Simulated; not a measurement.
Write the native input for the program that does the following.

```
Task                : elastic constants
Functional          : PBEsol
Potentials or basis : built-in PAW
Cutoff              : 420 eV (not typed: the program's choice for these potentials)
k mesh              : 10 × 10 × 10
Occupations         : fermi-dirac, width 0.05 eV
Spin                : no spin polarisation
Atoms under strain  : clamped
```

Crystal: NbMoW.

```
W Mo Nb
1.0
     0.00000    2.27316    6.80817
     1.60428    0.00000    6.80817
     1.60428    2.27316    0.00000
W Mo Nb
1 1 1
Direct
  0.66307 0.66307 0.33693
  0.00325 0.00325 0.99675
  0.33368 0.33368 0.66632
```

The cell comes from a database or a generator and needn't be the stable form of this composition.

One way to write it, as run:

input.yaml

```yaml
crystal:
  lattice:
    - [0.0, 2.27316204, 6.80817098]
    - [1.60428321, 0.0, 6.80817098]
    - [1.60428321, 2.27316204, 0.0]
  atoms:
    - { symbol: W, position: [0.66307042, 0.66307042, 0.33692958] }
    - { symbol: Mo, position: [0.00325105, 0.00325105, 0.99674895] }
    - { symbol: Nb, position: [0.33367754, 0.33367754, 0.66632246] }
hamiltonian:
  xc: pbesol
  pseudopotentials: { kind: paw }
kpoints:
  mp_grid: { grid: [10, 10, 10] }
scf:
  occupations: { method: fermi_dirac, width: 0.05 }
output:
  forces: true
  stress: true
elastic:
  mode: clamped_ion
  stencil: two_point
```

Potentials or basis: built-in PAW.

Run with:

```bash
$ dft run input.yaml --threads 2 --pin off --max-ram 5632MiB --backend cpu --events-out ev --progress --plain --runs-dir out
```

Results of the run:

| Item | Value |
| --- | --- |
| Pressure | -7.1 GPa |
| Largest force | 0.173 eV/Å |
| Band gap on the k mesh | none (metal or under the smearing width) |
| Voigt bulk modulus | 232 GPa |

Caveat: the cell is more than 3 GPa from zero pressure, which shifts response properties; elastic constants of metals need much finer meshes, so these are rough; the PAW data sets come from PBE, with cores solved anew for the run's functional, which leaves a small shift of forces and pressure.

Wall time 3.3 min on 2 threads of Arm Neoverse V1, with other jobs on the host, peak memory 0.71 GiB.
